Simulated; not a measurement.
Clean, relaxed (100) surface of YSi₂, space group P6/mmm (No. 191) (top face towards +c; atoms held fixed, by place in the list: 1, 2, 3, 4):

```xyz
9
Lattice="4.0625 0.0000 0.0000 0.0000 3.9024 0.0000 0.0000 0.0000 26.3819" Properties=species:S:1:pos:R:3 pbc="T T T"
Si    0.0000    1.9512    8.5000
Y     2.0312    0.0000    9.6727
Si    0.0000    1.9512   10.8455
Si    2.0312    1.9512   12.0182
Y     0.0000    0.0000   13.1795
Si    2.0312    1.9512   14.3337
Si    0.0000    1.9512   15.5376
Y     2.0312    0.0000   16.6460
Si    0.0000    1.9512   17.8078
```

The calculation used DFT PBEsol, scalar-relativistic, plane waves, PAW. Settings: cutoff 420 eV, Γ-centred mesh 7×8×1 on the computed 9-atom cell, Gaussian smearing of 0.10 eV; no spin polarisation. A dipole correction removes the field between periodic images along c.

E_ads counts from the clean slab and the free adsorbate (spin-polarised where it has unpaired electrons); negative means bound. With the adsorbate the cell is lengthened along c to keep the vacuum.

(1) C (atom) is put at the bridge (Si-Si) at (0.00, 0.00) site, one adsorbate per 15.9 Å². What structure does it relax to?

Each end is the local minimum or symmetric point that its start leads to.

The adsorbed runs have no spin polarisation, so weakly bound open-shell ends lie too high.

Answers

(1) E_ads = -6.74 eV. Contacts: C–Si 1.95 Å, C–Y 2.42 Å.

```xyz
10
Lattice="4.0625 0.0000 0.0000 0.0000 3.9024 0.0000 0.0000 0.0000 28.3819" Properties=species:S:1:pos:R:3 pbc="T T T"
Si    0.0000    1.9512    8.5000
Y     2.0312    0.0000    9.6727
Si    0.0000    1.9512   10.8455
Si    2.0312    1.9512   12.0182
Y     0.0000    0.0000   13.2122
Si    2.0312    1.9512   14.3291
Si    0.0000    1.9512   15.5136
Y     2.0312    0.0000   16.6370
Si    0.0000    1.9512   17.8990
C     4.0625    0.0000   17.9614
```

Wall-clock times, where recorded: PBEsol cell relaxation (3 atoms), 43 s on one thread of Arm Neoverse N1; PBEsol single point, 86 s on 4 threads (processor not recorded); PBEsol relaxation (4 runs, 9 to 10 atoms), 1.9 to 3.9 min each on one thread (processor not recorded). This isn't a like-for-like benchmark. Some hosts were shared, so the times are rough. The program was a development build.
